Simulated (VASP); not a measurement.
# MgO2 (Pa-3) in VASP: a series of runs, part 2 of 3

VASP 6.6.1. The steps go on from the part before.

## 3. Band structure, PBE

POSCAR reads:

```
MgO2
1.0
    4.8286124700      0.0000000000      0.0000000000
    0.0000000000      4.8286124700      0.0000000000
    0.0000000000      0.0000000000      4.8286124700
Mg O
4 8
Direct
    0.0000000000      0.0000000000      0.0000000000
    0.5000000000      0.0000000000      0.5000000000
    0.5000000000      0.5000000000      0.0000000000
    0.0000000000      0.5000000000      0.5000000000
    0.5894244400      0.9105755600      0.0894244400
    0.9105755600      0.0894244400      0.5894244400
    0.0894244400      0.5894244400      0.9105755600
    0.4105755600      0.4105755600      0.4105755600
    0.5894244400      0.5894244400      0.5894244400
    0.9105755600      0.4105755600      0.0894244400
    0.0894244400      0.9105755600      0.4105755600
    0.4105755600      0.0894244400      0.9105755600
```

INCAR.step1 reads:

```
ALGO     = Normal         # electronic algorithm
EDIFF    = 1E-6           # SCF threshold, eV
ENCUT    = 550            # plane-wave cutoff, eV
GGA      = PE             # functional
ISIF     = 2              # what is computed and relaxed
ISMEAR   = -1             # smearing method
LASPH    = True           # aspherical terms in the spheres
LCHARG   = True           # write CHGCAR
LREAL    = False          # projectors in reciprocal space
LWAVE    = False          # write WAVECAR
NELM     = 80             # most SCF steps
PREC     = Accurate       # precision mode
SIGMA    = 0.05           # smearing width, eV
```

KPOINTS.step1 reads:

```
k-points
0
Gamma
  6 6 6
```

INCAR.step2 reads:

```
ALGO     = Normal         # electronic algorithm
EDIFF    = 1E-6           # SCF threshold, eV
ENCUT    = 550            # plane-wave cutoff, eV
GGA      = PE             # functional
ICHARG   = 11             # starting density
ISIF     = 2              # what is computed and relaxed
ISMEAR   = 0              # smearing method
LASPH    = True           # aspherical terms in the spheres
LCHARG   = False          # write CHGCAR
LREAL    = False          # projectors in reciprocal space
LWAVE    = False          # write WAVECAR
NELM     = 80             # most SCF steps
PREC     = Accurate       # precision mode
SIGMA    = 0.05           # smearing width, eV
```

KPOINTS.step2 reads:

```
path GXMGRX,MR
10
line-mode
reciprocal
 0.0000000000  0.0000000000  0.0000000000  G
 0.0000000000  0.5000000000  0.0000000000  X

 0.0000000000  0.5000000000  0.0000000000  X
 0.5000000000  0.5000000000  0.0000000000  M

 0.5000000000  0.5000000000  0.0000000000  M
 0.0000000000  0.0000000000  0.0000000000  G

 0.0000000000  0.0000000000  0.0000000000  G
 0.5000000000  0.5000000000  0.5000000000  R

 0.5000000000  0.5000000000  0.5000000000  R
 0.0000000000  0.5000000000  0.0000000000  X

 0.5000000000  0.5000000000  0.0000000000  M
 0.5000000000  0.5000000000  0.5000000000  R
```

Potentials or basis: VASP PAW PBE potentials, release 64 (Mg_GW, O_GW).

Launch:

```bash
$ cat potpaw_PBE.64/Mg_GW/POTCAR potpaw_PBE.64/O_GW/POTCAR > POTCAR
$ cp INCAR.step1 INCAR
$ cp KPOINTS.step1 KPOINTS
$ mpirun -np 1 vasp_std > vasp.out
$ cp INCAR.step2 INCAR
$ cp KPOINTS.step2 KPOINTS
$ mpirun -np 1 vasp_std > vasp.out
```

OUTCAR:

```text
EDIFF = 1E-6
   ENCUT = 550
   GGA = PE
   ICHARG = 11
   ISIF = 2
   ISMEAR = 0
   LASPH = True
   LREAL = False
   NELM = 80
   PREC = Accurate

 ion  position               nearest neighbor table
   1  0.000  0.000  0.000-   5 2.07   6 2.07   7 2.07  10 2.07  11 2.07  12 2.07
   2  0.500  0.000  0.500-   5 2.07   6 2.07   8 2.07   9 2.07  11 2.07  12 2.07
   3  0.500  0.500  0.000-   5 2.07   7 2.07   8 2.07   9 2.07  10 2.07  12 2.07
   4  0.000  0.500  0.500-   6 2.07   7 2.07   8 2.07   9 2.07  10 2.07  11 2.07
   5  0.589  0.911  0.089-  12 1.50   2 2.07   3 2.07   1 2.07
   6  0.911  0.089  0.589-  11 1.50   2 2.07   4 2.07   1 2.07
   7  0.089  0.589  0.911-  10 1.50   3 2.07   4 2.07   1 2.07
   8  0.411  0.411  0.411-   9 1.50   3 2.07   4 2.07   2 2.07
   9  0.589  0.589  0.589-   8 1.50   3 2.07   4 2.07   2 2.07
  10  0.911  0.411  0.089-   7 1.50   3 2.07   4 2.07   1 2.07
  11  0.089  0.911  0.411-   6 1.50   2 2.07   4 2.07   1 2.07
  12  0.411  0.089  0.911-   5 1.50   2 2.07   3 2.07   1 2.07

  LATTYP: Found a simple cubic cell.
 ALAT       =     4.8286124700

  Lattice vectors:

[... 1109 lines left out ...]

 [... further k-points ...]

------------------------ aborting loop because EDIFF is reached ----------------------------------------

  FORCE on cell =-STRESS in cart. coord.  units (eV):
  Direction    XX          YY          ZZ          XY          YZ          ZX
  --------------------------------------------------------------------------------------
  -------------------------------------------------------------------------------------
  Total        2.3288298      2.3288298      2.3288298     -0.0000000      0.0000000      0.0000000
  in kB       33.1421957     33.1421957     33.1421957     -0.0000000      0.0000000      0.0000000
  external PRESSURE =      33.1421957 kB  Pullay stress =       0.0000000 kB

 VOLUME and BASIS-vectors are now :
 -----------------------------------------------------------------------------
  energy-cutoff  :      550.00
  volume of cell :      112.58
      direct lattice vectors                 reciprocal lattice vectors
     4.828612470  0.000000000  0.000000000     0.207098831  0.000000000  0.000000000
     0.000000000  4.828612470  0.000000000     0.000000000  0.207098831  0.000000000
     0.000000000  0.000000000  4.828612470     0.000000000  0.000000000  0.207098831

 POSITION                                       TOTAL-FORCE (eV/Angst)
 -----------------------------------------------------------------------------------
      0.00000      0.00000      0.00000         0.000000      0.000000      0.000000
      2.41431      0.00000      2.41431         0.000000      0.000000      0.000000
      2.41431      2.41431      0.00000         0.000000      0.000000      0.000000
      0.00000      2.41431      2.41431         0.000000      0.000000      0.000000
      2.84610      4.39682      0.43180         0.002415     -0.002415      0.002415
      4.39682      0.43180      2.84610        -0.002415      0.002415      0.002415
      0.43180      2.84610      4.39682         0.002415      0.002415     -0.002415
      1.98251      1.98251      1.98251        -0.002415     -0.002415     -0.002415
      2.84610      2.84610      2.84610         0.002415      0.002415      0.002415
      4.39682      1.98251      0.43180        -0.002415     -0.002415      0.002415
      0.43180      4.39682      1.98251         0.002415     -0.002415     -0.002415
      1.98251      0.43180      4.39682        -0.002415      0.002415     -0.002415
 -----------------------------------------------------------------------------------
    total drift:                               -0.000000      0.000000      0.000000

  FREE ENERGIE OF THE ION-ELECTRON SYSTEM (eV)
  ---------------------------------------------------
  free  energy   TOTEN  =       -66.5720713081 eV

  energy  without entropy=      -66.5720713081  energy(sigma->0) =      -66.57207131
```

OSZICAR.step1:

```text
N       E                     dE             d eps       ncg     rms          rms(c)
DAV:   1     0.614028001441E+03    0.61403E+03   -0.30756E+04  1864   0.166E+03
DAV:   2     0.120252787546E+01   -0.61283E+03   -0.59061E+03  2379   0.749E+02
DAV:   3    -0.694490800771E+02   -0.70652E+02   -0.69726E+02  2640   0.197E+02
DAV:   4    -0.714843008201E+02   -0.20352E+01   -0.20148E+01  2391   0.401E+01
DAV:   5    -0.715448745335E+02   -0.60574E-01   -0.60483E-01  2554   0.671E+00    0.167E+01
DAV:   6    -0.668077621414E+02    0.47371E+01   -0.13585E+01  2439   0.321E+01    0.739E+00
DAV:   7    -0.664072444469E+02    0.40052E+00   -0.10568E+00  2650   0.767E+00    0.341E+00
DAV:   8    -0.663826148789E+02    0.24630E-01   -0.17354E-01  2620   0.427E+00    0.412E-01
DAV:   9    -0.663864822880E+02   -0.38674E-02   -0.22005E-02  2031   0.125E+00    0.172E-01
DAV:  10    -0.663869148791E+02   -0.43259E-03   -0.17811E-03  2677   0.460E-01    0.396E-02
DAV:  11    -0.663869513249E+02   -0.36446E-04   -0.15317E-04  1896   0.107E-01    0.242E-02
DAV:  12    -0.663869411634E+02    0.10162E-04   -0.57665E-05  2462   0.770E-02    0.315E-03
DAV:  13    -0.663869419356E+02   -0.77221E-06   -0.14311E-06  1384   0.127E-02
   1 F= -.66386942E+02 E0= -.66386942E+02  d E =-.111295E-09
```

Wall time 4.5 min (1 thread of Intel Xeon Platinum 8259CL at 2.50GHz (Skylake/Cascade Lake), shared host); peak memory 0.35 GiB.

Results:

```
Band gap on the k mesh  : 3.96 eV, indirect (least direct gap 4.08 eV)
Band gap along the path : 3.94 eV, indirect (least direct gap 4.06 eV)
```

Levels at the corners of the path, in eV from the valence-band top:
```tsv
point	band 24	band 25	band 26	band 27	band 28	band 29	band 30	band 31	band 32	band 33
Γ	-0.49	-0.49	-0.49	0.00	0.00	4.57	4.58	4.58	4.58	6.58
X	-0.86	-0.71	-0.71	-0.12	-0.12	4.02	4.02	4.45	4.45	8.87
X	-0.86	-0.71	-0.71	-0.12	-0.12	4.02	4.02	4.45	4.45	8.87
M	-0.67	-0.49	-0.49	-0.49	-0.49	4.22	4.22	4.22	4.22	9.65
M	-0.67	-0.49	-0.49	-0.49	-0.49	4.22	4.22	4.22	4.22	9.65
Γ	-0.49	-0.49	-0.49	0.00	0.00	4.57	4.58	4.58	4.58	6.58
Γ	-0.49	-0.49	-0.49	0.00	0.00	4.57	4.58	4.58	4.58	6.58
R	-0.73	-0.56	-0.56	-0.56	-0.56	4.51	4.51	4.51	4.51	9.55
R	-0.73	-0.56	-0.56	-0.56	-0.56	4.51	4.51	4.51	4.51	9.55
X	-0.86	-0.71	-0.71	-0.12	-0.12	4.02	4.02	4.45	4.45	8.87
M	-0.67	-0.49	-0.49	-0.49	-0.49	4.22	4.22	4.22	4.22	9.65
R	-0.73	-0.56	-0.56	-0.56	-0.56	4.51	4.51	4.51	4.51	9.55
```

Caveat: the log is that of the step along the path at fixed density, whose energy, stress, charges and moments have no meaning.

## 4. Band structure, LAK

INCAR reads:

```
PREC = Accurate
ENCUT = 520
EDIFF = 1E-7
ISMEAR = -1
SIGMA = 0.05
LREAL = F
LASPH = T
NELM = 80
ALGO = Normal
ISIF = 2
LWAVE = F
LCHARG = F
METAGGA = LAK
LMIXTAU = T
```

KPOINTS reads:

```
regular mesh
0
Gamma
  6 6 6
```

POSCAR is that of step 3.

KPOINTS_OPT reads:

```
path GXMGRX,MR
15
line-mode
reciprocal
 0.0000000000  0.0000000000  0.0000000000  G
 0.0000000000  0.5000000000  0.0000000000  X

 0.0000000000  0.5000000000  0.0000000000  X
 0.5000000000  0.5000000000  0.0000000000  M

 0.5000000000  0.5000000000  0.0000000000  M
 0.0000000000  0.0000000000  0.0000000000  G

 0.0000000000  0.0000000000  0.0000000000  G
 0.5000000000  0.5000000000  0.5000000000  R

 0.5000000000  0.5000000000  0.5000000000  R
 0.0000000000  0.5000000000  0.0000000000  X

 0.5000000000  0.5000000000  0.0000000000  M
 0.5000000000  0.5000000000  0.5000000000  R
```

Potentials or basis: VASP PAW PBE potentials, release 64 (Mg, O).

Launch:

```bash
$ cat potpaw_PBE.64/Mg/POTCAR potpaw_PBE.64/O/POTCAR > POTCAR
$ mpirun -np 1 vasp_std > vasp.out
```

It took 15 min on 1 thread of Intel Xeon Platinum 8375C at 2.90GHz (Ice Lake), shared host; peak memory 0.28 GiB.

The run converged. Its results:

- Free energy: -64.3545 eV
- Pressure: 1.5 GPa
- Largest force: 0.231 eV/Å
- Band gap on the k mesh: 4.88 eV, indirect (least direct gap 5.01 eV)
- Band gap along the path: 4.86 eV, indirect (least direct gap 4.99 eV)

Forces in eV/Å, atoms in the order of the input:
```
Mg   0.000  0.000  0.000
Mg   0.000  0.000  0.000
Mg   0.000  0.000  0.000
Mg   0.000  0.000  0.000
O    0.134 -0.134  0.134
O   -0.134  0.134  0.134
O    0.134  0.134 -0.134
O   -0.134 -0.134 -0.134
O    0.134  0.134  0.134
O   -0.134 -0.134  0.134
O    0.134 -0.134 -0.134
O   -0.134  0.134 -0.134
```

Levels at the corners of the path, in eV from the valence-band top:
```csv
point,band 25,band 26,band 27,band 28,band 29,band 30,band 31,band 32
Γ,-0.48,-0.48,0.00,0.00,5.54,5.54,5.54,5.56
X,-0.70,-0.70,-0.12,-0.12,4.94,4.94,5.40,5.40
X,-0.70,-0.70,-0.12,-0.12,4.94,4.94,5.40,5.40
M,-0.48,-0.48,-0.48,-0.48,5.16,5.16,5.16,5.16
M,-0.48,-0.48,-0.48,-0.48,5.16,5.16,5.16,5.16
Γ,-0.48,-0.48,0.00,0.00,5.54,5.54,5.54,5.56
Γ,-0.48,-0.48,0.00,0.00,5.54,5.54,5.54,5.56
R,-0.55,-0.55,-0.55,-0.55,5.47,5.47,5.47,5.47
R,-0.55,-0.55,-0.55,-0.55,5.47,5.47,5.47,5.47
X,-0.70,-0.70,-0.12,-0.12,4.94,4.94,5.40,5.40
M,-0.48,-0.48,-0.48,-0.48,5.16,5.16,5.16,5.16
R,-0.55,-0.55,-0.55,-0.55,5.47,5.47,5.47,5.47
```

Caveat: the PAW data sets were made with another functional, which shifts forces and pressure a little.

(Continued in part 3 of 3.)
